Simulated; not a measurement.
# NiPt (P4/mmm): band structure with HSEsol

Aim: the band structure of NiPt with HSEsol.

All numbers are computed with an electronic-structure code; they aren't measurements. Logs are shortened: lines on timing, memory, paths and dates and some standing lists are left out, and cuts for length are marked.

### Step 1. The crystal as given

It takes space group P4/mmm (No. 123, tetragonal). The conventional cell has a = 2.710 Å, b = 2.710 Å, c = 3.578 Å, α = 90.00°, β = 90.00°, γ = 90.00°. Pt (site symmetry 4/mmm) is surrounded by 8 Ni at 2.62 Å and 4 Pt at 2.71 Å. Ni (site symmetry 4/mmm) has 8 Pt at 2.62 Å and 4 Ni at 2.71 Å as nearest neighbours.

The cell comes from a database or a generator and needn't be the stable form of this composition.

### Step 2. Band structure, HSEsol, collinear spin, ferromagnetic start

File input.yaml:

```yaml
crystal:
  lattice:
    - [2.7099397941, 0.0, 0.0]
    - [0.0, 2.7099397941, 0.0]
    - [0.0, 0.0, 3.57832]
  atoms:
    - { symbol: Pt, position: [0.0, 0.0, 0.0] }
    - { symbol: Ni, position: [0.5, 0.5, 0.5], spin: 1.0 }
hamiltonian:
  xc:
    exchange: hjs_pbesol
    correlation: pbesol
    exx: { coeff: 0.25, omega: 0.207 }
  pseudopotentials: { kind: paw }
magnetization:
  spin_polarized: true
kpoints:
  mp_grid: { grid: [5, 5, 4] }
  band_path:
    path:
      - [[0.0, 0.0, 0.0], [0.0, 0.5, 0.0], [0.5, 0.5, 0.0], [0.0, 0.0, 0.0], [0.0, 0.0, 0.5], [0.0, 0.5, 0.5], [0.5, 0.5, 0.5], [0.0, 0.0, 0.5]]
      - [[0.0, 0.5, 0.0], [0.0, 0.5, 0.5]]
      - [[0.5, 0.5, 0.0], [0.5, 0.5, 0.5]]
    npoints: 4
scf:
  occupations: { method: fermi_dirac, width: 0.05 }
  n_extra_bands: 6
output:
  forces: true
  stress: true
  eigenvalues: true
  fatbands: false
  write_density: true
  write_potential: true
  elf: true
  volumetric_format: npy
```

Potentials or basis: built-in PAW.

The run is started by

```console
$ dft run input.yaml --threads 2 --pin off --max-ram 5632MiB --backend cpu --events-out ev --progress --plain --runs-dir out
```

The program printed:

```text
Warning: output.stress: scf.convergence.dr2_threshold = 1e-7 eV (the SCF's general default) is looser than the 2e-10 eV advised for a printed stress (1e-10 eV for each atom of the cell: 2). What an SCF threshold leaves in a stress goes as its square root, and in the free energy as the threshold itself, and one threshold admits the most on a small cell: of the crystals measured, under no hybrid functional and no lock of the moments, on runs that ended without the residual-converged pass, on stresses that held no estimate of that error, the worst erred by over 100 MPa in a component at 1e-7 eV an atom and by under 5 at 1e-10. Set scf.convergence.dr2_threshold to 2e-10 eV or tighter. The threshold is an SCF's pass mark: one that does not reach it within its budget of iterations ends unconverged, or closes short of it on a stop that the run arms, and scf.convergence.dr2_threshold's page says what that costs each kind of run
Warning: output.stress: scf.exx.energy_threshold = 1e-6 eV is looser than the 2e-8 eV advised for a stress under a hybrid functional (1e-8 eV for each atom of the cell: 2). Every SCF of the exchange loop can meet its threshold on dr2 while the loop round them stops early: no threshold on dr2 bounds what that leaves in the stress. Set scf.exx.energy_threshold to 2e-8 eV or tighter. The threshold is the loop's pass mark: a loop that does not reach it within its budget of cycles ends unconverged, and scf.exx.energy_threshold's page has the law
Warning: RAYON_NUM_THREADS=2 ignored (pool sized by the plan → 2); use --threads N
scf.n_extra_bands = 6 over 18 filled bands (N_el = 36.0): the run solves 24 bands
Engine: dft, x86_64-unknown-linux-gnu
Pseudopotentials: kind: paw
Pseudopotential: Pt, paw, valence charge 18, recommended cutoff 420 eV (normal), Pt.paw
Pseudopotential: Ni, paw, valence charge 18, recommended cutoff 420 eV (normal), Ni.paw
Functional definition: unnamed
  parameter a_1 = 0.25
  parameter omega_1 = 0.207/angstrom
  exchange = pbe_x(mu = 0.12345679012345678) + (-a_1)*hjs_pbesol_x_sr(omega_1) + a_1*exact_x_sr(omega_1)
  correlation = pbe_c(beta = 0.046)
Crystal: 2 atoms, lattice volume = 26.278 Å³
Basis set: ecut = 420 eV, 519 PW (Γ), exchange–correlation on 40×40×48 points (8 copies of the dense FFT grid, shifted against one another)
Bands: 24, of which v1, the nominal top of the filled ones, is band 18 counted from 1 (17 counted from 0)
Symmetry: 16 space group operations
Space group: P4/mmm (ITA 123), of the structure as read, at distance tolerance 3.0e-5 Å
Magnetic group: BNS 123.339 (UNI 999), of the structure as read, at distance tolerance 3.0e-5 Å
k-points: 18 of 100
Non-local potential: Pt, projectors of the file, l = 0: 3, l = 1: 2, l = 2: 2, l = 3: 1
Non-local potential: Ni, projectors of the file, l = 0: 3, l = 1: 2, l = 2: 3, l = 3: 1
PAW form: soft (Blöchl's): semilocal exchange-correlation on the pseudo side does not see the compensation charge
PAW frozen core: Pt, regenerated for the run's functional, and the local potential with it (the file was generated under x = pbe(κ = 0.804, μ = 0.2195149727645171), c = pbe(β = 0.06672455060314922))
PAW frozen core: Ni, regenerated for the run's functional, and the local potential with it (the file was generated under x = pbe(κ = 0.804, μ = 0.2195149727645171), c = pbe(β = 0.06672455060314922))
PAW one-centre angular grid: Pt, 590 points (default); XC on 64 Gauss nodes
PAW one-centre angular grid: Ni, 590 points (default); XC on 64 Gauss nodes
Initial density: superposition of atomic densities (chi_scale 0.1, normalization cell)
Starting moments: Σ|m| = 1 μB on 1 of 2 sites
Initial wavefunctions: pseudopotential atomic-orbital guess
Functional: x = pbesol(κ = 0.804, μ = 0.12345679012345678), c = pbesol(β = 0.046), warm-up for x = hjs_pbesol + 0.25 (exact − hjs_pbesol) at short range (ω = 0.207 Å⁻¹), c = pbesol(β = 0.046)
iter 1 solved again at ethr=7.58e-2 eV; its pass at ethr=1.00e-1 eV (dr2=2.73e1 eV) is discarded
SCF iter   1: F=—  HF=-18191.934455 eV  |F-HF|=—  |Δ(HF+E_count)|=         —  Δρ=2.09e-1 (↑9.42e-2 ↓2.09e-1)  dr2=2.74e1  dr2_m=1.24e0  M=0.246 μB ∫|m|=0.267 μB  β_m=0.30  ethr=7.58e-2  ⟨swp⟩=2.0  Hψ=4197  notcnv=0
preconditioner: auto → none  [metal: Δε(μ)=0.052 eV  Ē_g=11.920 eV  σ=0.050 eV  W_gap=0.25  n_scr=6 (ndim 8)  ℏωp=32.4 eV  f_vac=0.000  D(μ)=2.85/eV (n_scr^D=36)  sad-step TF]
SCF iter   2: F=—  HF=-18189.577953 eV  |F-HF|=—  |Δ(HF+E_count)|=    2.36e0  Δρ=9.43e-2 (↑6.47e-2 ↓9.43e-2)  dr2=3.30e0  dr2_m=8.31e-2  M=1.078 μB ∫|m|=1.088 μB  β_m=1.00  ethr=7.58e-2  ⟨swp⟩=2.1  Hψ=1733  notcnv=0
SCF iter   3: F=—  HF=-18188.855550 eV  |F-HF|=—  |Δ(HF+E_count)|=   7.22e-1  Δρ=4.50e-2 (↑1.54e-2 ↓4.50e-2)  dr2=8.40e-1  dr2_m=8.88e-2  M=0.939 μB ∫|m|=0.965 μB  β_m=0.30  ethr=9.17e-3  ⟨swp⟩=3.1  Hψ=2027  notcnv=0  defer=4
SCF iter   4: F=—  HF=-18188.806288 eV  |F-HF|=—  |Δ(HF+E_count)|=   4.93e-2  Δρ=1.89e-2 (↑1.17e-2 ↓1.89e-2)  dr2=1.12e-1  dr2_m=1.74e-2  M=1.171 μB ∫|m|=1.201 μB  β_m=1.00  ethr=2.33e-3  ⟨swp⟩=2.2  Hψ=1737  notcnv=0  defer=5
SCF iter   5: F=—  HF=-18188.812031 eV  |F-HF|=—  |Δ(HF+E_count)|=   5.74e-3  Δρ=1.66e-2 (↑5.42e-3 ↓1.66e-2)  dr2=1.01e-1  dr2_m=1.12e-2  M=1.131 μB ∫|m|=1.168 μB  β_m=0.30  ethr=3.10e-4  ⟨swp⟩=3.3  Hψ=1964  notcnv=0  defer=9
SCF iter   6: F=—  HF=-18188.818672 eV  |F-HF|=—  |Δ(HF+E_count)|=   6.64e-3  Δρ=1.09e-2 (↑3.88e-3 ↓1.09e-2)  dr2=2.56e-2  dr2_m=9.93e-3  M=1.249 μB ∫|m|=1.289 μB  β_m=1.00  ethr=2.80e-4  ⟨swp⟩=2.2  Hψ=1735  notcnv=0  defer=9
SCF iter   7: F=—  HF=-18188.818010 eV  |F-HF|=—  |Δ(HF+E_count)|=   6.62e-4  Δρ=2.77e-3 (↑1.83e-3 ↓2.77e-3)  dr2=3.11e-3  dr2_m=6.43e-4  M=1.277 μB ∫|m|=1.322 μB  β_m=1.00  ethr=7.10e-5  ⟨swp⟩=2.2  Hψ=1726  notcnv=0  defer=6
SCF iter   8: F=—  HF=-18188.823372 eV  |F-HF|=—  |Δ(HF+E_count)|=   5.36e-3  Δρ=1.34e-3 (↑1.10e-3 ↓1.34e-3)  dr2=7.81e-4  dr2_m=1.70e-4  M=1.289 μB ∫|m|=1.337 μB  β_m=0.30  ethr=8.64e-6  ⟨swp⟩=2.3  Hψ=1562  notcnv=0  defer=6
Mixer restart at iter 8: flushing history
spin-set hold released at iteration 8 (site moments contracting): the magnetisation degrees of freedom join the quasi-Newton model from the next iteration; the mixer history was flushed
SCF iter   9: F=—  HF=-18188.828163 eV  |F-HF|=—  |Δ(HF+E_count)|=   4.79e-3  Δρ=6.53e-3 (↑1.81e-3 ↓6.53e-3)  dr2=9.68e-3  dr2_m=3.21e-3  M=1.321 μB ∫|m|=1.372 μB  β_m=0.64  ethr=2.17e-6  ⟨swp⟩=3.4  Hψ=1839  notcnv=0  defer=3  recentre
SCF iter  10: F=—  HF=-18188.831065 eV  |F-HF|=—  |Δ(HF+E_count)|=   2.90e-3  Δρ=3.06e-3 (↑3.06e-3 ↓1.79e-3)  dr2=4.91e-4  dr2_m=1.36e-3  M=1.321 μB ∫|m|=1.374 μB  β_m=0.81  ethr=2.17e-6  ⟨swp⟩=3.4  Hψ=1922  notcnv=0
SCF iter  11: F=—  HF=-18188.837245 eV  |F-HF|=—  |Δ(HF+E_count)|=   6.18e-3  Δρ=1.37e-2 (↑2.74e-3 ↓1.37e-2)  dr2=6.05e-2  dr2_m=7.87e-3  M=1.376 μB ∫|m|=1.437 μB  β_m=0.74  ethr=1.36e-6  ⟨swp⟩=3.9  Hψ=2370  notcnv=0  recentre
[... 67 lines left out ...]
SCF iter  14: F=—  HF=-18235.178597 eV  |F-HF|=—  |Δ(HF+E_count)|=   1.43e-9  Δρ=4.54e-7 (↑2.77e-7 ↓4.54e-7)  dr2=2.44e-11  dr2_m=3.09e-11  M=1.575 μB ∫|m|=1.877 μB  β_m=0.90  ethr=1.26e-12 (applied; sched 1.19e-12)  ⟨swp⟩=3.9  Hψ=2041  notcnv=0  defer=2
SCF iter  15: F=-18235.178597 eV  HF=-18235.178597 eV  |F-HF|=7.28e-12  |Δ(HF+E_count)|=  8.37e-11  Δρ=1.77e-7 (↑5.50e-8 ↓1.77e-7)  dr2=8.93e-12  dr2_m=2.34e-12  M=1.575 μB ∫|m|=1.877 μB  ethr=1.00e-12  ⟨swp⟩=2.6  Hψ=1546  notcnv=0
SCF 3 converged in 15 iterations: F = -18235.178597 eV  dr2 = 8.93e-12
  Residual-converged pass: ⟨swp⟩=4.0  Hψ=2570  notcnv=0  max |occ|·‖R‖ = 9.5e-9 eV (tolerance 1.0e-8 eV)  dr2=9.27e-12  dr2_m=2.33e-12  dr2_onsite=2.01e-12  max |Δocc| = 1.1e-12
hybrid outer 2: dexx = +5.303e-4 eV, tail = 4.42e-6 eV, Δε = 7.85e-2 eV (about 5.20e-3 eV left of the loop's levels)
Exchange kernel: α = 0.2500, screened, ω = 0.2070 Å⁻¹, Wigner–Seitz truncation, v(0) = 1021.8988 eV·Å³, q-mesh 5×5×4, nearest image of the exchange supercell L = 13.55 Å, pair-density grid 15×15×18, without the augmentation charges, whose exchange is taken in its separable form by FFT convolution over the k-point mesh (sized by the pseudopotential files, 18×18×25 at the most), smooth part of the exact exchange by density-matrix convolution
Frozen-core exchange: fock
SCF iter   1: F=—  HF=-18235.178611 eV  |F-HF|=—  |Δ(HF+E_count)|=         —  Δρ=5.55e-5 (↑1.10e-5 ↓5.55e-5)  dr2=6.57e-7  dr2_m=2.50e-7  M=1.575 μB ∫|m|=1.877 μB  β_m=0.30  ethr=5.99e-8  ⟨swp⟩=2.6  Hψ=1753  notcnv=0
preconditioner: auto → none  [metal: Δε(μ)=0.100 eV  Ē_g=13.880 eV  σ=0.050 eV  W_gap=0.43  n_scr=6 (ndim 8)  ℏωp=32.4 eV  f_vac=0.000  D(μ)=1.00/eV (n_scr^D=6)]
SCF iter   2: F=—  HF=-18235.178611 eV  |F-HF|=—  |Δ(HF+E_count)|=   1.62e-7  Δρ=2.88e-5 (↑2.88e-5 ↓2.00e-5)  dr2=2.38e-7  dr2_m=6.80e-8  M=1.575 μB ∫|m|=1.877 μB  β_m=0.29  ethr=1.49e-9  ⟨swp⟩=3.4  Hψ=1823  notcnv=0
SCF iter   3: F=—  HF=-18235.178611 eV  |F-HF|=—  |Δ(HF+E_count)|=   3.43e-9  Δρ=3.44e-5 (↑1.08e-5 ↓3.44e-5)  dr2=1.70e-7  dr2_m=1.17e-7  M=1.575 μB ∫|m|=1.877 μB  β_m=0.40  ethr=5.97e-10  ⟨swp⟩=3.0  Hψ=1659  notcnv=0
SCF iter   4: F=-18235.178611 eV  HF=-18235.178611 eV  |F-HF|=5.22e-9  |Δ(HF+E_count)|=   6.70e-8  Δρ=4.82e-6 (↑4.23e-6 ↓4.82e-6)  dr2=6.55e-9  dr2_m=2.42e-9  M=1.575 μB ∫|m|=1.877 μB  ethr=3.43e-10  ⟨swp⟩=3.6  Hψ=1860  notcnv=0
SCF 4 converged in 4 iterations: F = -18235.178611 eV  dr2 = 6.55e-9
  Residual-converged pass: ⟨swp⟩=3.1  Hψ=1885  notcnv=0  max |occ|·‖R‖ = 2.4e-6 eV (tolerance 2.4e-6 eV)  dr2=6.41e-9  dr2_m=2.37e-9  dr2_onsite=3.11e-9  max |Δocc| = 1.0e-10
hybrid outer 3: dexx = +3.951e-7 eV, tail = 2.75e-8 eV, Δε = 2.39e-3 eV (about 4.60e-4 eV left of the loop's levels), ΔF = 5.68e-29 eV/Å (tail 2.52e-29)
NSCF: frozen V_eff on 39 k-points
this state was not tested for a lower state beside it, because the functional holds exact exchange (a hybrid, or Hartree-Fock), whose exchange loop this test does not read (fock_operator); the stability check (scf.self_checks: high) cannot read this state: a pseudopotential is PAW: the check reads norm-conserving sets alone
hybrid SCF converged: 3 outer / 46 inner (+18 warm-up), last move |dexx| = 3.95e-7 eV, tail = 2.75e-8 eV
Magnetization: 1.5745 μB (18.7873 up, 17.2127 down)
Absolute magnetization: 1.8776 μB (∫|ρ↑−ρ↓|, with the PAW one-centre terms)
Spin contamination: 0.1036 ħ² per cell (⟨S²⟩ above its minimum at these occupations)
Per-site moments (μB) at R_I (Å): [(0.37323001399236133, 1.081425245951643), (1.3247754380099483, 1.081425245951643)]
Free energy (F): -18235.178611 eV
Frozen-core exchange: fock
Harris-Foulkes:  -18235.178611 eV  (|F-HF|=5.22e-9)
Internal energy: -18235.170941 eV  (E = F + TS)
E sigma→0 (E₀):  -18235.174776 eV
Entropy (-TS):   -0.007670 eV (-3.835 meV/atom)
Fermi energy:    20.218093 eV
--- Per-component energies (eV) ---
  E_band       = -514.474005
  E_kinetic    = 919.928558
  E_local      = -5025.734231  (includes V_loc(G=0)·N_el)
  E_nonlocal   = 847.608289
  E_hartree    = 2041.690700
  E_xc         = -275.452137
  E_vxc        = -326.025825  (∫ρ·V_xc dr)
  E_exx        = -160.473774  (= α·E_x^exact, valence–valence)
  E_paw        = -10870.514786  (= ΣΔE_a)
  E_vpaw       = -692.679287  (= ΣTr[D̂ρ^β])
  E_aug_tail   = 0.000747  (compensation charges beyond the density's cutoff)
  E_ewald      = -5710.322807
  E_core_change = -1.901498  (= ΣΔE_core)
  E_smearing   = -0.007670  (= −TS)
  E_closure    = -0.000004  (closes the sum)
  Σ components = -18235.178611   (vs F -18235.178611, Δ=0.00e0)
--- Forces (eV/Å), atoms counted from 1 ---
  atom   1  Pt     0.00000000     0.00000000     0.00000000
  atom   2  Ni    -0.00000000    -0.00000000     0.00000000
  max |Σ_I F_I| component: 5.92e-30 eV/Å
--- Stress (GPa, compression-positive) ---
        4.373705       0.000000       0.000000
        0.000000       4.373705       0.000000
        0.000000       0.000000      -3.066164
  P = ⅓ Tr σ = 1.8937 GPa (18.937 kbar)
--- Band table (eV; the first three rows and the last of 36) ---
  k-point 0 ↑: bands = ["-90.2150", "-82.2262", "-49.9950", "-48.7175", "-48.7175", "-35.1466", "-35.0317", "-35.0317", "9.7454", "12.9085", "13.2308", "14.7580", "14.7580", "16.2138", "16.7357", "17.1122", "19.0362", "19.0362", "19.5233", "23.8578", "32.4170", "33.1342", "33.1342", "39.5582"]
  k-point 1 ↑: bands = ["-90.2149", "-82.2264", "-49.9949", "-48.7173", "-48.7173", "-35.1537", "-35.0321", "-35.0321", "10.6571", "13.3045", "13.5256", "14.9700", "14.9700", "15.8266", "16.7696", "16.8285", "18.4423", "18.4423", "19.4093", "20.6955", "34.8371", "34.8371", "36.0694", "37.8265"]
  k-point 2 ↑: bands = ["-90.2149", "-82.2265", "-49.9946", "-48.7169", "-48.7169", "-35.1594", "-35.0323", "-35.0323", "12.0435", "13.8394", "13.9711", "15.2545", "15.2545", "15.2898", "16.3704", "16.9304", "17.7564", "17.8124", "17.8124", "19.2865", "37.1120", "37.6333", "38.2416", "38.2416"]
  k-point 17 ↓: bands = ["-88.0275", "-81.8597", "-46.9451", "-46.7714", "-46.7709", "-34.8866", "-34.8850", "-34.7011", "14.0194", "14.8258", "15.1706", "16.3402", "17.0112", "18.2153", "18.4737", "18.5882", "18.9439", "21.6911", "26.3653", "26.7230", "29.4220", "30.6078", "31.0537", "32.6193"]
```

Wall time 6.4 min (2 threads of AMD EPYC (Zen 3), shared host); peak memory 0.84 GiB.

Results:

| Item | Value |
| --- | --- |
| Free energy | -18235.1786 eV |
| Pressure | 1.9 GPa |
| Band gap on the k mesh | none (metal or under the smearing width) |
| Net moment | 1.57 μB per cell |
| Absolute moment | 1.88 μB per cell |
| Site moments | Pt +0.37; Ni +1.32 μB |

Stress tensor (GPa, compression positive):
```
 4.37  0.00  0.00
 0.00  4.37  0.00
 0.00  0.00 -3.07
```

Levels at the corners of the path, in eV from the Fermi level:
Spin up:
```tsv
point	band 15	band 16	band 17	band 18	band 19	band 20	band 21	band 22	band 23	band 24
Γ	-3.48	-3.11	-1.18	-1.18	-0.69	3.64	12.20	12.92	12.92	19.34
X	-4.84	-3.85	-2.98	-1.73	-0.93	2.99	12.04	12.25	15.30	15.53
M	-1.88	-1.88	-1.08	0.92	2.14	2.14	9.18	10.91	12.27	14.52
Γ	-3.48	-3.11	-1.18	-1.18	-0.69	3.64	12.20	12.92	12.92	19.34
Z	-3.85	-3.29	-2.46	-2.41	-2.41	-0.93	16.89	17.42	18.02	18.02
R	-2.81	-1.91	-0.90	-0.83	-0.20	-0.12	5.92	8.00	18.12	18.40
A	-4.11	-2.80	-1.58	0.90	7.89	7.89	8.00	9.31	10.28	10.28
Z	-3.85	-3.29	-2.46	-2.41	-2.41	-0.93	16.89	17.42	18.02	18.02
X	-4.84	-3.85	-2.98	-1.73	-0.93	2.99	12.04	12.25	15.30	15.53
R	-2.81	-1.91	-0.90	-0.83	-0.20	-0.12	5.92	8.00	18.12	18.40
M	-1.88	-1.88	-1.08	0.92	2.14	2.14	9.18	10.91	12.27	14.52
A	-4.11	-2.80	-1.58	0.90	7.89	7.89	8.00	9.31	10.28	10.28
```
Spin down:
| point | band 13 | band 14 | band 15 | band 16 | band 17 | band 18 | band 19 | band 20 | band 21 | band 22 |
| --- | --- | --- | --- | --- | --- | --- | --- | --- | --- | --- |
| Γ | -2.38 | -2.38 | -2.38 | -2.14 | -0.08 | 2.43 | 2.43 | 3.53 | 12.38 | 12.91 |
| X | -4.15 | -2.66 | -2.43 | -1.01 | -0.92 | -0.27 | 1.13 | 3.49 | 12.14 | 13.39 |
| M | -2.15 | -1.56 | -0.17 | 1.87 | 1.87 | 1.96 | 2.55 | 2.55 | 9.49 | 11.27 |
| Γ | -2.38 | -2.38 | -2.38 | -2.14 | -0.08 | 2.43 | 2.43 | 3.53 | 12.38 | 12.91 |
| Z | -3.19 | -2.27 | -1.82 | -1.82 | -1.76 | -0.48 | 0.82 | 0.82 | 16.99 | 17.46 |
| R | -3.29 | -2.72 | -1.70 | -0.39 | -0.29 | 0.38 | 1.63 | 2.18 | 7.30 | 8.44 |
| A | -3.18 | -1.56 | -1.32 | -1.32 | -1.30 | 2.05 | 8.28 | 9.02 | 9.02 | 9.70 |
| Z | -3.19 | -2.27 | -1.82 | -1.82 | -1.76 | -0.48 | 0.82 | 0.82 | 16.99 | 17.46 |
| X | -4.15 | -2.66 | -2.43 | -1.01 | -0.92 | -0.27 | 1.13 | 3.49 | 12.14 | 13.39 |
| R | -3.29 | -2.72 | -1.70 | -0.39 | -0.29 | 0.38 | 1.63 | 2.18 | 7.30 | 8.44 |
| M | -2.15 | -1.56 | -0.17 | 1.87 | 1.87 | 1.96 | 2.55 | 2.55 | 9.49 | 11.27 |
| A | -3.18 | -1.56 | -1.32 | -1.32 | -1.30 | 2.05 | 8.28 | 9.02 | 9.02 | 9.70 |

Caveat: the k mesh is coarse (spacing up to 0.46 Å⁻¹), so the values aren't converged, least of all with exact exchange; the magnetic or orbital state may not be the lowest; spin-orbit coupling is left out, which moves the levels of the heavy elements; the PAW data sets come from PBE, with cores solved anew for the run's functional, which leaves a small shift of forces and pressure; the thresholds are loose for stress.
